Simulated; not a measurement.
Runs of the program on EuCo2As2. The structure is tetragonal, space group I4/mmm (No. 139). Conventional cell: a = 4.024 Å, b = 4.024 Å, c = 10.417 Å, α = 90.00°, β = 90.00°, γ = 90.00°. Eu (site symmetry 4/mmm) is surrounded by 8 As at 3.20 Å and 8 Co at 3.29 Å. Around As (site symmetry 4mm) lie 4 Co at 2.32 Å. Around Co (site symmetry -4m2) lie 4 As at 2.32 Å. The cell is a database's computed one.

```tsv
level	gap on the mesh (eV)	pressure (GPa)	moment (μB)	relaxed volume (Å³/atom)	largest force (eV/Å)
PBE+D4	none	0.0	8.25	(a)	0.01
PBE+D3(BJ)	none	0.0	8.23	16.10	-
PBE+D3(BJ)-ATM	none	0.0	8.25	16.24	0.01
PBE	none	0.0	(b)	16.97	-
```

Alike in all rows: task relaxation of cell and atoms; potentials or basis built-in PAW; spin collinear, ferromagnetic start; cell relaxed; k mesh 9 × 9 × 9; cutoff (eV) 420; smearing fermi-dirac 0.05 eV.

Task: Estimate the missing entries.

Result: (a) 16.21; (b) 8.36.

Caveats: the plane-wave basis is chosen anew once the cell has moved, so the energies of steps on either side of that aren't comparable; spin-orbit coupling is left out, which moves the levels of the heavy elements; without U or exact exchange the f levels are misplaced, which can close gaps and shift moments and volumes; pairwise dispersion overbinds metals, which lowers pressure and volume (some runs).

A k mesh can miss the band edges, and the runs leave out spin-orbit coupling on As, Eu.

A gap of «none» marks a metal or a gap under the smearing width.

Time and hardware: 4 timed runs behind this (inputs of 5 atoms) needed 3.4 to 4.9 min of wall time each, on 2 threads of Intel Xeon Platinum 8375C (Ice Lake). Of these: PBE+D4 cell relaxation, 3.6 min; PBE+D3(BJ) cell relaxation, 4.5 min; PBE cell relaxation, 4.9 min. Each time covers all that its run computed. The hosts were shared, so the times are rough. The program was a development build.
